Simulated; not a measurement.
Crystal: CaF2.

```
CELL_PARAMETERS angstrom
3.74957 0.00000 0.00000
0.00000 3.74957 0.00000
0.00000 0.00000 3.02289
ATOMIC_POSITIONS crystal
Ca 0.00000 0.00000 0.50000
F 0.50000 0.00000 0.00000
F 0.00000 0.50000 0.00000
```

The cell comes from a database or a generator and needn't be the stable form of this composition.

Base run:

* Program: an electronic-structure code
* Functional: HSE03
* Potentials or basis: built-in PAW
* Cutoff: 420 eV (not typed: the program's choice for these potentials)
* k mesh: 4 × 4 × 5
* Occupations: fermi-dirac, width 0.05 eV
* Spin: no spin polarisation

Its results: band gap on the k mesh 7.19 eV, indirect (least direct gap 7.76 eV); pressure -2.0 GPa.

Q: After a change of settings the same cell gave: band gap on the k mesh 8.27 eV, indirect (least direct gap 8.84 eV); pressure -2.2 GPa. Which change was it?
A. functional from HSE03 to PBE0
B. functional from HSE03 to B3LYP
C. functional from HSE03 to HSEsol
D. functional from HSE03 to HF

A: A.

Caveats: the PAW data sets come from PBE, with cores solved anew for the run's functional, which leaves a small shift of forces and pressure; the thresholds are loose for stress.

Run times: 10 timed runs behind this (inputs of 3 atoms) took 16 to 32 s of wall time each (median 22 s), on one NVIDIA H100 GPU, with 2 threads of AMD EPYC 7R13 (Zen 3). For example: B3LYP band structure, 20 s; HF band structure, 32 s. This isn't a like-for-like benchmark. The hosts were shared, and the program was a development build.
